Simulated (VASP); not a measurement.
# ZnSiP2 (I-42d) in VASP: settings compared

One crystal, ZnSiP2, is run at these levels: AM05, PW91; tasks: band structure.

All numbers are computed with VASP 6.6.1; they aren't measurements. Logs are shortened: lines on timing, memory, paths and dates and some standing lists are left out, and cuts for length are marked.

## Step 1: The structure

The structure is tetragonal, space group I-42d (No. 122). The conventional cell has a = 5.373 Å, b = 5.373 Å, c = 10.460 Å, α = 90.00°, β = 90.00°, γ = 90.00°. Around Zn (site symmetry -4) lie 4 P at 2.36 Å. P (site symmetry 2) is surrounded by 2 Si at 2.25 Å and 2 Zn at 2.36 Å. Si (site symmetry -4) is surrounded by 4 P at 2.25 Å.

The cell is a database's computed one.

## Step 2: Band structure, AM05

Contents of POSCAR:

```
ZnSiP2
1.0
   -2.6867032364      2.6867032364      5.2300306318
    2.6867032364     -2.6867032364      5.2300306318
    2.6867032364      2.6867032364     -5.2300306318
Zn P Si
2 4 2
Direct
    0.7500000000      0.2500000000      0.5000000000
    0.0000000000      0.0000000000      0.0000000000
    0.1423012000      0.6250000000      0.0173012000
    0.6076988000      0.1250000000      0.9826988000
    0.8750000000      0.8576988000      0.4826988000
    0.3750000000      0.3923012000      0.5173012000
    0.2500000000      0.7500000000      0.5000000000
    0.5000000000      0.5000000000      0.0000000000
```

Contents of INCAR.step1:

```
  ALGO = Normal
  EDIFF = 1E-7
  ENCUT = 520
  GGA = AM
  ISIF = 2
  ISMEAR = -1
  LASPH = T
  LCHARG = T
  LREAL = F
  LWAVE = F
  NELM = 100
  PREC = Accurate
  SIGMA = 0.05
```

Contents of KPOINTS.step1:

```
k-points
0
Gamma
  5 5 5
```

Contents of INCAR.step2:

```
  ALGO = Normal
  EDIFF = 1E-7
  ENCUT = 520
  GGA = AM
  ICHARG = 11
  ISIF = 2
  ISMEAR = 0
  LASPH = T
  LCHARG = F
  LREAL = F
  LWAVE = F
  NELM = 100
  PREC = Accurate
  SIGMA = 0.05
```

Contents of KPOINTS.step2:

```
path GXYSGZS1NPY1Z,XP
20
line-mode
reciprocal
 0.0000000000  0.0000000000  0.0000000000  G
 0.0000000000  0.0000000000  0.5000000000  X

 0.0000000000  0.0000000000  0.5000000000  X
-0.1319474302  0.1319474302  0.5000000000  Y

-0.1319474302  0.1319474302  0.5000000000  Y
-0.3159737151  0.3159737151  0.3159737151  S

-0.3159737151  0.3159737151  0.3159737151  S
 0.0000000000  0.0000000000  0.0000000000  G

 0.0000000000  0.0000000000  0.0000000000  G
 0.5000000000  0.5000000000 -0.5000000000  Z

 0.5000000000  0.5000000000 -0.5000000000  Z
 0.3159737151  0.6840262849 -0.3159737151  S1

 0.3159737151  0.6840262849 -0.3159737151  S1
 0.0000000000  0.5000000000  0.0000000000  N

 0.0000000000  0.5000000000  0.0000000000  N
 0.2500000000  0.2500000000  0.2500000000  P

 0.2500000000  0.2500000000  0.2500000000  P
 0.5000000000  0.5000000000 -0.1319474302  Y1

 0.5000000000  0.5000000000 -0.1319474302  Y1
 0.5000000000  0.5000000000 -0.5000000000  Z

 0.0000000000  0.0000000000  0.5000000000  X
 0.2500000000  0.2500000000  0.2500000000  P
```

Potentials or basis: VASP PAW PBE potentials, release 64 (Zn, P, Si).

Run with:

```console
$ cat potpaw_PBE.64/Zn/POTCAR potpaw_PBE.64/P/POTCAR potpaw_PBE.64/Si/POTCAR > POTCAR
$ cp INCAR.step1 INCAR
$ cp KPOINTS.step1 KPOINTS
$ mpirun -np 1 vasp_std > vasp.out
$ cp INCAR.step2 INCAR
$ cp KPOINTS.step2 KPOINTS
$ mpirun -np 1 vasp_std > vasp.out
```

OUTCAR:

```text
EDIFF = 1E-7
   ENCUT = 520
   GGA = AM
   ICHARG = 11
   ISIF = 2
   ISMEAR = 0
   LASPH = T
   LREAL = F
   NELM = 100
   PREC = Accurate

 ion  position               nearest neighbor table
   1  0.750  0.250  0.500-   3 2.36   5 2.36   4 2.36   6 2.36
   2  0.000  0.000  0.000-   6 2.36   4 2.36   5 2.36   3 2.36
   3  0.142  0.625  0.017-   7 2.25   8 2.25   1 2.36   2 2.36
   4  0.608  0.125  0.983-   7 2.25   8 2.25   1 2.36   2 2.36
   5  0.875  0.858  0.483-   7 2.25   8 2.25   2 2.36   1 2.36
   6  0.375  0.392  0.517-   7 2.25   8 2.25   2 2.36   1 2.36
   7  0.250  0.750  0.500-   3 2.25   4 2.25   5 2.25   6 2.25
   8  0.500  0.500  0.000-   3 2.25   4 2.25   5 2.25   6 2.25

  LATTYP: Found a body centered tetragonal cell.
 ALAT       =     5.3734064728
 C/A-ratio  =     1.9466350287

  Lattice vectors:

 A1 = (  -2.6867032364,   2.6867032364,   5.2300306318)
 A2 = (   2.6867032364,  -2.6867032364,   5.2300306318)
 A3 = (   2.6867032364,   2.6867032364,  -5.2300306318)

Analysis of symmetry for initial positions (statically):
=====================================================================
 Subroutine PRICEL returns:
 Original cell was already a primitive cell.

 Routine SETGRP: Setting up the symmetry group for a
 body centered tetragonal supercell.

 Subroutine GETGRP returns: Found  8 space group operations
 (whereof  4 operations were pure point group operations)
 out of a pool of 16 trial point group operations.

The static configuration has the point symmetry S_4 .
 The point group associated with its full space group is D_2d.

Analysis of symmetry for dynamics (positions and initial velocities):
=====================================================================
 Subroutine PRICEL returns:
 Original cell was already a primitive cell.

 Routine SETGRP: Setting up the symmetry group for a
 body centered tetragonal supercell.

 Subroutine GETGRP returns: Found  8 space group operations
 (whereof  4 operations were pure point group operations)
 out of a pool of 16 trial point group operations.

The dynamic configuration has the point symmetry S_4 .
 The point group associated with its full space group is D_2d.

 Subroutine INISYM returns: Found  8 space group operations
 (whereof  4 operations are pure point group operations),
 and found     1 'primitive' translations

----------------------------------------------------------------------------------------

                                     Primitive cell

  volume of cell :     151.0093

  direct lattice vectors                    reciprocal lattice vectors
    -2.686703236  2.686703236  5.230030632     0.000000000  0.186101685  0.095601735
     2.686703236 -2.686703236  5.230030632     0.186101685  0.000000000  0.095601735
     2.686703236  2.686703236 -5.230030632     0.186101685  0.186101685  0.000000000

  length of vectors
     6.464516144  6.464516144  6.464516144     0.209221244  0.209221244  0.263187527

  position of ions in fractional coordinates (direct lattice)
     0.750000000  0.250000000  0.500000000
     0.000000000  0.000000000  0.000000000
     0.142301200  0.625000000  0.017301200
     0.607698800  0.125000000  0.982698800
     0.875000000  0.857698800  0.482698800
     0.375000000  0.392301200  0.517301200
     0.250000000  0.750000000  0.500000000
     0.500000000  0.500000000  0.000000000

  ion indices of the primitive-cell ions
   primitive index   ion index
                 1           1
                 2           2
                 3           3
                 4           4
                 5           5
                 6           6
                 7           7
                 8           8

----------------------------------------------------------------------------------------

 KPOINTS: path GXYSGZS1NPY1Z,XP

Interpolating k-points between supplied coordinates.

 Line segments in fractional coordinates (reciprocal lattice):
    0.000000  0.000000  0.000000  ...  0.000000  0.000000  0.500000
    0.000000  0.000000  0.500000  ... -0.131947  0.131947  0.500000
   -0.131947  0.131947  0.500000  ... -0.315974  0.315974  0.315974
   -0.315974  0.315974  0.315974  ...  0.000000  0.000000  0.000000
    0.000000  0.000000  0.000000  ...  0.500000  0.500000 -0.500000
    0.500000  0.500000 -0.500000  ...  0.315974  0.684026 -0.315974
    0.315974  0.684026 -0.315974  ...  0.000000  0.500000  0.000000
    0.000000  0.500000  0.000000  ...  0.250000  0.250000  0.250000
    0.250000  0.250000  0.250000  ...  0.500000  0.500000 -0.131947
    0.500000  0.500000 -0.131947  ...  0.500000  0.500000 -0.500000
    0.000000  0.000000  0.500000  ...  0.250000  0.250000  0.250000

 Generated    20 points on each line segment, for a total of    220 k-points:

 Following reciprocal coordinates:
            Coordinates               Weight
  0.000000  0.000000  0.000000      0.004545
  0.000000  0.000000  0.026316      0.004545
[... 51 lines left out ...]
   GGA     = AM    functional components
   LHFCALC =     F    Hartree Fock is set to
   AEXX    =    0.0000 exact exchange contribution
   IVDW    =     0    specifies the selected vdW correction
   LEPSILON=     F    determine dielectric tensor
   LRPA    =     F    only Hartree local field effects (RPA)
 non-spin polarized calculation
 Gauss-broadening in eV      SIGMA  =   0.05
  energy-cutoff  :      520.00
  volume of cell :      151.01
 maximum number of plane-waves:      4097

 number of electron      52.0000018 magnetization

 Free energy of the ion-electron system (eV)
  ---------------------------------------------------
  ext. energy  EPLUGINS =         0.00000000
  ---------------------------------------------------
  free energy    TOTEN  =       -37.58125383 eV

  energy without entropy =      -37.58125383  energy(sigma->0) =      -37.58125383

 E-fermi :   4.8487     XC(G=0):  -9.8800

 val. band max:        4.6224092783   @ k =   0.0000   0.0000   0.0000
 cond. band min:       5.8786023861   @ k =   0.0000   0.0000   0.0000
 fundamental gap:      1.2561931077
 Fermi energy:         4.8486852124

 k-point     1 :       0.0000    0.0000    0.0000
  band No.  band energies     occupation
      1      -8.4280      2.00000
      2      -5.4679      2.00000
      3      -5.4587      2.00000
      4      -5.4587      2.00000
      5      -3.9705      2.00000
      6      -2.2362      2.00000
[... 23 lines left out ...]
     30       7.8927      0.00000
     31       7.9046      0.00000

 k-point     2 :       0.0000    0.0000    0.0263
  band No.  band energies     occupation
      1      -8.4231      2.00000
      2      -5.4769      2.00000
      3      -5.4647      2.00000
      4      -5.4620      2.00000
      5      -3.9600      2.00000
      6      -2.2368      2.00000
[... 23 lines left out ...]
     30       7.8974      0.00000
     31       7.9053      0.00000

 k-point     3 :       0.0000    0.0000    0.0526
  band No.  band energies     occupation
      1      -8.4082      2.00000
      2      -5.5108      2.00000
      3      -5.4826      2.00000
      4      -5.4640      2.00000
      5      -3.9297      2.00000
      6      -2.2395      2.00000
[... 23 lines left out ...]
     30       7.8943      0.00000
     31       7.9476      0.00000

 k-point     4 :       0.0000    0.0000    0.0789
  band No.  band energies     occupation
      1      -8.3835      2.00000
      2      -5.5652      2.00000
      3      -5.5111      2.00000
      4      -5.4660      2.00000
      5      -3.8823      2.00000
      6      -2.2503      2.00000
[... 635 lines left out ...]
     30       7.7414      0.00000
     31       8.4709      0.00000

 k-point    23 :      -0.0139    0.0139    0.5000
  band No.  band energies     occupation
      1      -7.0341      2.00000
      2      -7.0341      2.00000
      3      -5.9597      2.00000
      4      -5.9597      2.00000
      5      -2.6987      2.00000
      6      -2.6987      2.00000
[... 23 lines left out ...]
     30       7.7496      0.00000
     31       8.4694      0.00000

 k-point    24 :      -0.0208    0.0208    0.5000
  band No.  band energies     occupation
      1      -7.0344      2.00000
      2      -7.0344      2.00000
      3      -5.9605      2.00000
      4      -5.9605      2.00000
      5      -2.6984      2.00000
      6      -2.6984      2.00000
[... 23 lines left out ...]
     30       7.7631      0.00000
     31       8.4667      0.00000

 [... further k-points ...]

------------------------ aborting loop because EDIFF is reached ----------------------------------------

  FORCE on cell =-STRESS in cart. coord.  units (eV):
  Direction    XX          YY          ZZ          XY          YZ          ZX
  --------------------------------------------------------------------------------------
  -------------------------------------------------------------------------------------
  Total        1.2897124      1.2897124      1.8648526      0.0000000      0.0000000      0.0000000
  in kB       13.6835834     13.6835834     19.7857020      0.0000000      0.0000000      0.0000000
  external PRESSURE =      15.7176229 kB  Pullay stress =       0.0000000 kB

 VOLUME and BASIS-vectors are now :
 -----------------------------------------------------------------------------
  energy-cutoff  :      520.00
  volume of cell :      151.01
      direct lattice vectors                 reciprocal lattice vectors
    -2.686703236  2.686703236  5.230030632     0.000000000  0.186101685  0.095601735
     2.686703236 -2.686703236  5.230030632     0.186101685  0.000000000  0.095601735
     2.686703236  2.686703236 -5.230030632     0.186101685  0.186101685  0.000000000

 POSITION                                       TOTAL-FORCE (eV/Angst)
 -----------------------------------------------------------------------------------
     -0.00000      2.68670      2.61502        -0.000000      0.000000      0.000000
      0.00000      0.00000      0.00000        -0.000000      0.000000     -0.000000
      1.34335     -1.25039      3.92252        -0.000000      0.001642      0.000000
      1.34335      3.93709     -1.30751        -0.000000     -0.001642     -0.000000
      1.25039      1.34335      6.53754        -0.001642      0.000000     -0.000000
      1.43632      1.34335      1.30751         0.001642      0.000000      0.000000
      2.68670     -0.00000      2.61502        -0.000000      0.000000      0.000000
      0.00000      0.00000      5.23003        -0.000000      0.000000      0.000000
 -----------------------------------------------------------------------------------
    total drift:                               -0.000001     -0.000001     -0.000008

  FREE ENERGIE OF THE ION-ELECTRON SYSTEM (eV)
  ---------------------------------------------------
  free  energy   TOTEN  =       -37.5812538318 eV

  energy  without entropy=      -37.5812538318  energy(sigma->0) =      -37.58125383
```

It took 12 min on 1 thread of Intel Xeon Platinum 8259CL at 2.50GHz (Skylake/Cascade Lake), shared host; peak memory 0.96 GiB.

What came out:

| Item | Value |
| --- | --- |
| Band gap on the k mesh | 1.26 eV, direct |
| Band gap along the path | 1.26 eV, direct |

Levels at the corners of the path, in eV from the valence-band top:
| point | band 22 | band 23 | band 24 | band 25 | band 26 | band 27 | band 28 | band 29 | band 30 | band 31 |
| --- | --- | --- | --- | --- | --- | --- | --- | --- | --- | --- |
| Γ | -2.37 | -2.37 | -0.13 | -0.13 | 0.00 | 1.26 | 1.84 | 2.65 | 3.27 | 3.28 |
| X | -1.84 | -1.05 | -1.05 | -0.56 | -0.56 | 1.98 | 1.98 | 3.12 | 3.12 | 3.85 |
| X | -1.84 | -1.05 | -1.05 | -0.56 | -0.56 | 1.98 | 1.98 | 3.12 | 3.12 | 3.85 |
| Y | -2.24 | -1.16 | -1.16 | -0.91 | -0.91 | 2.30 | 2.30 | 3.48 | 3.48 | 3.72 |
| Y | -2.24 | -1.16 | -1.16 | -0.91 | -0.91 | 2.30 | 2.30 | 3.48 | 3.48 | 3.72 |
| S | -2.93 | -2.23 | -2.05 | -1.03 | -0.59 | 1.60 | 2.83 | 2.92 | 3.12 | 4.35 |
| S | -2.93 | -2.23 | -2.05 | -1.03 | -0.59 | 1.60 | 2.83 | 2.92 | 3.12 | 4.35 |
| Γ | -2.37 | -2.37 | -0.13 | -0.13 | 0.00 | 1.26 | 1.84 | 2.65 | 3.27 | 3.27 |
| Γ | -2.37 | -2.37 | -0.13 | -0.13 | 0.00 | 1.26 | 1.84 | 2.65 | 3.27 | 3.27 |
| Z | -2.19 | -1.91 | -1.91 | -1.14 | -1.14 | 1.47 | 1.47 | 1.67 | 1.67 | 2.51 |
| Z | -2.19 | -1.91 | -1.91 | -1.14 | -1.14 | 1.47 | 1.47 | 1.67 | 1.67 | 2.51 |
| S1 | -2.93 | -2.23 | -2.05 | -1.03 | -0.59 | 1.60 | 2.83 | 2.92 | 3.12 | 4.35 |
| S1 | -2.93 | -2.23 | -2.05 | -1.03 | -0.59 | 1.60 | 2.83 | 2.92 | 3.12 | 4.36 |
| N | -2.76 | -2.18 | -1.78 | -1.46 | -0.81 | 2.71 | 2.83 | 2.96 | 4.18 | 4.29 |
| N | -2.76 | -2.18 | -1.78 | -1.46 | -0.81 | 2.71 | 2.83 | 2.96 | 4.18 | 4.29 |
| P | -2.19 | -1.07 | -1.07 | -0.91 | -0.91 | 2.69 | 2.69 | 2.94 | 2.94 | 3.85 |
| P | -2.19 | -1.07 | -1.07 | -0.91 | -0.91 | 2.69 | 2.69 | 2.94 | 2.94 | 3.85 |
| Y1 | -2.24 | -1.16 | -1.16 | -0.91 | -0.91 | 2.30 | 2.30 | 3.48 | 3.48 | 3.72 |
| Y1 | -2.24 | -1.16 | -1.16 | -0.91 | -0.91 | 2.30 | 2.30 | 3.48 | 3.48 | 3.72 |
| Z | -2.19 | -1.91 | -1.91 | -1.14 | -1.14 | 1.47 | 1.47 | 1.67 | 1.67 | 2.51 |
| X | -1.84 | -1.05 | -1.05 | -0.56 | -0.56 | 1.98 | 1.98 | 3.12 | 3.12 | 3.85 |
| P | -2.19 | -1.07 | -1.07 | -0.91 | -0.91 | 2.69 | 2.69 | 2.94 | 2.94 | 3.85 |

Caveat: the log is that of the step along the path at fixed density, whose energy, stress, charges and moments have no meaning; the PAW data sets were made with another functional, which shifts forces and pressure a little. As with any semilocal functional, this AM05 gap is likely too small.

## Step 3: Band structure, PW91

POSCAR is that of step 2.

Edit INCAR.step1 of step 2 so:

```diff
@@ -3,3 +3,3 @@
   ENCUT = 520
-  GGA = AM
+  GGA = 91
   ISIF = 2
```

KPOINTS.step1 is that of step 2.

Edit INCAR.step2 of step 2 so:

```diff
@@ -3,3 +3,3 @@
   ENCUT = 520
-  GGA = AM
+  GGA = 91
   ICHARG = 11
```

KPOINTS.step2 is that of step 2.

Potentials or basis: VASP PAW PBE potentials, release 64 (Zn, P, Si).

Run with:

```console
$ cat potpaw_PBE.64/Zn/POTCAR potpaw_PBE.64/P/POTCAR potpaw_PBE.64/Si/POTCAR > POTCAR
$ cp INCAR.step1 INCAR
$ cp KPOINTS.step1 KPOINTS
$ mpirun -np 1 vasp_std > vasp.out
$ cp INCAR.step2 INCAR
$ cp KPOINTS.step2 KPOINTS
$ mpirun -np 1 vasp_std > vasp.out
```

It took 11 min on 1 thread of Intel Xeon Platinum 8259CL at 2.50GHz (Skylake/Cascade Lake), shared host; peak memory 0.96 GiB.

It converged, with:

```yaml
Band_gap_on_the_k_mesh: 1.32 eV, direct
Band_gap_along_the_path: 1.33 eV, direct
```

Levels at the corners of the path, in eV from the valence-band top:
```tsv
point	band 23	band 24	band 25	band 26	band 27	band 28	band 29	band 30
Γ	-2.33	-0.13	-0.13	0.00	1.33	1.91	2.64	3.33
X	-1.03	-1.03	-0.55	-0.55	2.01	2.01	3.17	3.17
X	-1.03	-1.03	-0.55	-0.55	2.01	2.01	3.17	3.17
Y	-1.14	-1.14	-0.89	-0.89	2.33	2.33	3.54	3.54
Y	-1.14	-1.14	-0.89	-0.89	2.33	2.33	3.54	3.54
S	-2.21	-2.02	-1.01	-0.58	1.67	2.88	2.99	3.17
S	-2.21	-2.02	-1.01	-0.58	1.67	2.88	2.99	3.17
Γ	-2.33	-0.13	-0.13	0.00	1.33	1.91	2.64	3.33
Γ	-2.33	-0.13	-0.13	0.00	1.33	1.91	2.64	3.33
Z	-1.88	-1.88	-1.11	-1.11	1.54	1.54	1.73	1.73
Z	-1.88	-1.88	-1.11	-1.11	1.54	1.54	1.73	1.73
S1	-2.21	-2.02	-1.01	-0.58	1.67	2.88	2.99	3.17
S1	-2.21	-2.02	-1.01	-0.58	1.67	2.88	2.99	3.17
N	-2.16	-1.75	-1.44	-0.78	2.77	2.90	3.00	4.23
N	-2.16	-1.75	-1.44	-0.78	2.77	2.90	3.00	4.23
P	-1.05	-1.05	-0.89	-0.89	2.72	2.72	2.99	2.99
P	-1.05	-1.05	-0.89	-0.89	2.72	2.72	2.99	2.99
Y1	-1.14	-1.14	-0.89	-0.89	2.33	2.33	3.54	3.54
Y1	-1.14	-1.14	-0.89	-0.89	2.33	2.33	3.54	3.55
Z	-1.88	-1.88	-1.11	-1.11	1.54	1.54	1.73	1.73
X	-1.03	-1.03	-0.55	-0.55	2.01	2.01	3.17	3.17
P	-1.05	-1.05	-0.89	-0.89	2.72	2.72	2.99	2.99
```

Caveat: the log is that of the step along the path at fixed density, whose energy, stress, charges and moments have no meaning; the PAW data sets were made with another functional, which shifts forces and pressure a little.
